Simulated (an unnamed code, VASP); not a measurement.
**MgTe in VASP and in the unnamed code**

```xyz
2
Lattice="0.0000 2.9724 2.9724 2.9724 0.0000 2.9724 2.9724 2.9724 0.0000" Properties=species:S:1:pos:R:3 pbc="T T T"
Mg    0.0000    0.0000    0.0000
Te    2.9724    2.9724    2.9724
```

The cell comes from a database or a generator and needn't be the stable form of this composition.

Alike in both runs: task relaxation of cell and atoms; functional PBE; k mesh 10 × 10 × 10; occupations gaussian, width 0.02 eV; no spin polarisation.

|  | VASP | unnamed code |
| --- | --- | --- |
| version | VASP 6.6.1 | unnamed code |
| potentials or method | VASP PAW PBE potentials, release 64 (Mg, Te) | scalar-relativistic, plane waves, PAW |
| plane-wave cutoff (eV) | 600 | 420 |
| valence electrons in the cell | 8 | 26 |

The unnamed code gave:

| Quantity | Value |
| --- | --- |
| gap on the k mesh at the Fermi level, each at its own relaxed structure (eV) | 0.45 |
| relaxed volume (Å³/atom) | 26.67 |
| relaxed cell length with the largest relative difference (Å) | 4.225 |

Problem. Which values does VASP return?

Solution. gap on the k mesh at the Fermi level, each at its own relaxed structure (eV): 0.43; relaxed volume (Å³/atom): 26.63; relaxed cell length with the largest relative difference (Å): 4.223.

The two sets of potentials don't hold the same shells in valence.

Caveats: spin-orbit coupling is left out, which moves the levels of the heavy elements. A k mesh can miss the band edges.

Cost of the runs:

|  | VASP | unnamed code |
| --- | --- | --- |
| wall time | not given | 6.3 s |
| run on | 1 core | 2 threads |
| processor | AMD EPYC 7R13 (Zen 3) | Arm Neoverse V1 |
| launch command | `mpirun -np 1 vasp_std > vasp.out` | `dft run input.yaml --threads 2 --pin off --max-ram 5120MiB --backend cpu --events-out ev --progress --plain --runs-dir out` |

Each time is that of a single run on a shared host, so it is rough. The unnamed code's time covers its whole relaxation, of 4 steps. The unnamed code was a development build. These times show the scale of the cost.
